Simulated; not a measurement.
# Al2Cu: a single-point run

Aim: a sound single-point run of Al2Cu. The structure is shown as the input types it.

Program: an electronic-structure code. Level of theory: DFT, r2SCAN, PAW with the program's default frozen-core files, scalar-relativistic. These are calculated values, not measurements.

3 further runs of the same task are left out: 3 that didn't finish.

### 1 The starting structure

It takes space group Cm (No. 8, monoclinic). The conventional cell has a = 7.000 Å, b = 4.061 Å, c = 4.061 Å, α = 90.00°, β = 125.46°, γ = 90.00°. Al (site symmetry m) has 4 Cu at 2.33 to 2.54 Å as nearest neighbours. Al (site symmetry m) is surrounded by 4 Cu at 2.46 to 2.56 Å and 6 Al at 2.81 to 2.92 Å. Cu (site symmetry m) has 8 Al at 2.33 to 2.56 Å as nearest neighbours.

Cell or atoms stand a little off a more symmetric structure (Fm-3m at a tolerance of 0.3 Å), so results at this geometry aren't those of that ideal crystal.

Structure file:

```
Al Cu
1.0
    -2.03034    2.03034    2.85109
     2.03034   -2.03034    2.85109
     2.03034    2.03034   -2.85109
Al Cu
2 1
Direct
  0.74250 0.22750 0.48500
  0.25000 0.75000 0.50000
  0.50750 0.52250 0.01500
```

### 2 Running it

Contents of input.yaml:

```yaml
crystal:
  lattice:
    - [-2.0303375, 2.0303375, 2.851094]
    - [2.0303375, -2.0303375, 2.851094]
    - [2.0303375, 2.0303375, -2.851094]
  atoms:
    - { symbol: Al, position: [0.7425, 0.2275, 0.485] }
    - { symbol: Al, position: [0.25, 0.75, 0.5] }
    - { symbol: Cu, position: [0.5075, 0.5225, 0.015] }
kpoints:
  mp_grid: { grid: [10, 10, 10] }
scf:
  occupations: { method: fermi_dirac, width: 1.0 }
  max_iter: 60
hamiltonian:
  xc: r2scan
  pseudopotentials: { kind: paw }
output:
  forces: true
  stress: true
  eigenvalues: true
  efg: { contact_densities: true }
  populations: true
```

On the command line:

```console
$ dft run input.yaml --threads 1 --pin off --max-ram 3072MiB --backend cpu --events-out ev --progress --plain --runs-dir out
```

Q: Will this input give a usable result? If not, why, and what should change?

The run converged and reported no error. Convergence says nothing about whether the input makes sense.

The suspect setting: scf.occupations.width is 1.0. A smearing this wide moves electrons out of filled levels into empty ones. A Fermi-Dirac width of 1 eV is an electron temperature of 11600 K.

The test: set scf.occupations.width to 0.05.

Of two timed runs behind this (inputs of 3 atoms), the shorter took 27 s of wall time and the longer 34 s, on one thread of Intel Xeon 6975P-C (Granite Rapids). The hosts were shared, and the program was a development build.
